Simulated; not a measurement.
## Field gradients of PaCl₅ from run to run

Cell of run 1: a structure deposited in the COD, taken as it stands.

Space group C2/c (No. 15); a = 7.9700, b = 11.3500, c = 8.3600 Å, β = 105.40°.

```csv
site,Wyckoff,site symmetry,x,y,z
Pa,4e,2,0.5000,0.5717,0.2500
Cl3,4e,2,0.5000,0.7885,0.2500
Cl5,8f,1,0.3181,0.0637,0.3365
Cl9,8f,1,0.4944,0.6290,0.5624
```

One atom of each set is listed; the run and its k-mesh use a cell of 12 atoms with edges of 6.93, 6.93, 8.36 Å.

Relaxed positions (PBE, cell held):

Pa (0.5000, 0.5731, 0.2500)
Cl3 (0.5000, 0.7936, 0.2500)
Cl5 (0.3229, 0.0664, 0.3369)
Cl9 (0.4920, 0.6311, 0.5637)

All runs are DFT with the program (plane waves and PAW, scalar-relativistic unless spin–orbit coupling is named, Γ-centred meshes, Fermi–Dirac smearing where given) in this cell.

Run 1: PBE, atoms as given; 420 eV, 5×5×4 k-points, smearing 0.02 eV.
Run 2: PBE, atoms relaxed; 420 eV, 5×5×4 k-points, smearing 0.02 eV.
Run 3: r2SCAN, at the relaxed atoms; 500 eV, 5×5×4 k-points, smearing 0.02 eV.
Run 4: PBE with spin–orbit coupling, at the relaxed atoms; 420 eV, 5×5×4 k-points, smearing 0.02 eV.

| run | Pa V_zz (η) | Cl3 V_zz (η) | Cl5 V_zz (η) | Cl9 V_zz (η) |
| --- | --- | --- | --- | --- |
| 1 | 25.0 (0.51) | 2.13 (0.03) | 2.22 (0.60) | 5.99 (0.46) |
| 2 | 23.0 (0.56) | 2.99 (0.04) | 2.97 (0.43) | 6.01 (0.59) |
| 3 | 22.9 (0.60) | 3.36 (0.18) | 3.19 (0.43) | 5.81 (0.56) |
| 4 | ? | ? | ? | ? |

V_zz in 10²¹ V/m².

Task: Estimate the row of run 4.

Result: Pa: 25.2 (0.63); Cl3: 3.22 (0.04); Cl5: 3.10 (0.41); Cl9: 6.15 (0.62). It lies nearest to run 1, from whose tensors on these sites it differs by 2.01 at most (largest principal value of the difference, on Pa). Taken one at a time, spin–orbit coupling moves the tensors on these sites by up to 2.50 (largest principal value of the change, on Pa), the positions of the atoms (as given or relaxed) by 2.26 (Pa), the functional (r2SCAN with its higher cutoff) by 0.53 (Cl3).

In run 1 the atoms aren't at the calculated equilibrium (largest force 0.66 eV/Å).

Time and hardware: 4 timed runs behind this (inputs of 12 atoms) took 69 s to 15 min of wall time each, on one thread of Arm Neoverse V2. Launch command: `dft run input.yaml --threads 1 --pin off --max-ram 3072MiB --backend cpu --events-out ev --progress --plain --runs-dir out`. The hosts were shared with other jobs. The program was a development build.
